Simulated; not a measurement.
AlCu$_{3}$: a faulty run and its cure

Someone meant to compute AlCu$_{3}$ with PBE, plane waves and PAW and wrote this input.

```yaml
crystal:
  lattice:
    - [4.1725144, 0.0, 0.0]
    - [0.0, 5.10701746, 0.0]
    - [0.0, 0.0, 4.51171531]
  atoms:
    - { symbol: Al, position: [0.5, 0.75094031, 0.83993532] }
    - { symbol: Al, position: [0.5, 0.5, 0.33889] }
    - { symbol: Cu, position: [0.0, 0.5, 0.66267495] }
    - { symbol: Cu, position: [0.5, 0.0, 0.33732505] }
    - { symbol: Cu, position: [0.0, 0.25094031, 0.16006468] }
    - { symbol: Cu, position: [0.0, 0.74905969, 0.16006468] }
    - { symbol: Cu, position: [0.5, 0.24905969, 0.83993532] }
    - { symbol: Cu, position: [0.0, 0.0, 0.66111] }
basis:
  ecutwfc: 420
kpoints:
  mp_grid: { grid: [8, 8, 8] }
hamiltonian:
  xc: pbe
scf:
  occupations: { method: gaussian, width: 0.1 }
  max_iter: 59
output:
  forces: true
  stress: true
  eigenvalues: true
```

Command:

```bash
dft run input.yaml --threads 2 --pin off --max-ram 5120MiB --backend cpu --events-out ev --progress --plain --runs-dir out
```

From the log (HF is the Harris–Foulkes energy, dr2 the density residual in eV):

```text
Pseudopotential: Al, paw, valence charge 3, recommended cutoff 420 eV (normal)
Pseudopotential: Cu, paw, valence charge 19, recommended cutoff 420 eV (normal)
Crystal: 8 atoms, lattice volume = 96.141 Å³
Basis set: ecut = 420 eV, 1875 PW (Γ), exchange–correlation on 60×72×64 points (8 copies of the dense FFT grid, shifted against one another)
Bands: 72, of which v1, the nominal top of the filled ones, is band 60 counted from 1 (59 counted from 0)
Symmetry: 2 space group operations
Space group: Pm (ITA 6), of the structure as read, at distance tolerance 4.6e-5 Å
k-points: 170 of 512 (time reversal used)
Initial density: superposition of atomic densities, corrected by the library's trained network
SCF iter   1: HF=-40827.096621 eV  Δρ=3.23e-3  dr2=7.28e-3
SCF iter   2: HF=-40827.096326 eV  Δρ=1.13e-3  dr2=1.04e-3
SCF iter   3: HF=-40827.096318 eV  Δρ=7.73e-4  dr2=6.22e-4
SCF iter   4: HF=-40827.096254 eV  Δρ=1.53e-4  dr2=3.48e-5
SCF iter   5: HF=-40827.096422 eV  Δρ=1.16e-4  dr2=9.82e-6
SCF iter   6: HF=-40827.096420 eV  Δρ=5.75e-5  dr2=2.32e-6
SCF iter   7: HF=-40827.096420 eV  Δρ=1.01e-5  dr2=1.94e-7
SCF iter   8: F=-40827.096420 eV  HF=-40827.096420 eV  Δρ=4.80e-6  dr2=2.77e-8
SCF 1 converged in 8 iterations: F = -40827.096420 eV  dr2 = 2.77e-8
SCF converged after 8 iterations
Free energy (F): -40827.096420 eV
E sigma→0 (E₀):  -40827.089727 eV
Entropy (-TS):   -0.013387 eV (-1.673 meV/atom)
Fermi energy:    15.464264 eV
--- Forces (eV/Å), atoms counted from 1 ---
  atom   1  Al    -0.00000000     0.72814292    -0.03746821
  atom   2  Al     0.00000000    -0.77704735     0.08974026
  atom   3  Cu    -0.00000000    -0.01998626    -0.06970385
  atom   4  Cu    -0.00000000    -0.03923197    -0.02061373
  atom   5  Cu     0.00000000    -0.09602781     0.11056836
  atom   6  Cu     0.00000000     0.06696452     0.05139666
  atom   7  Cu     0.00000000     0.08731244    -0.14308616
  atom   8  Cu     0.00000000     0.04987289     0.01916707
--- Stress (GPa, compression-positive) ---
        5.590094       0.000000       0.000000
        0.000000       6.291690      -0.029743
        0.000000      -0.029743       9.177371
  P = ⅓ Tr σ = 7.0197 GPa (70.197 kbar)
```

**Question.** Which fault does the input hold?
A. An atom left out of the cell, with fixed occupations
B. Starting moments without spin polarisation
C. A key that the program doesn't know
D. Two atoms' positions swapped
E. Lattice vectors converted from bohr twice

**Answer.** D. Two unlike atoms sit on each other's sites. The cure is the atoms on their own sites.

The change to the input (which also takes the iteration limit of the reference run):

```diff
 crystal:
   atoms:
-    - { symbol: Al, position: [0.5, 0.75094031, 0.83993532] }
+    - { symbol: Al, position: [0.0, 0.0, 0.66111] }
-    - { symbol: Cu, position: [0.0, 0.0, 0.66111] }
+    - { symbol: Cu, position: [0.5, 0.75094031, 0.83993532] }
 scf:
-  max_iter: 59
```

Result of the mended run: a largest force of 0.060 eV/Å, a pressure of 5.79 GPa. The faulty run's energy lay 53.9 meV per atom higher.

The mended run took 44 s on 2 threads of AMD EPYC (Zen 3), with other jobs on the host, peak memory 0.83 GiB.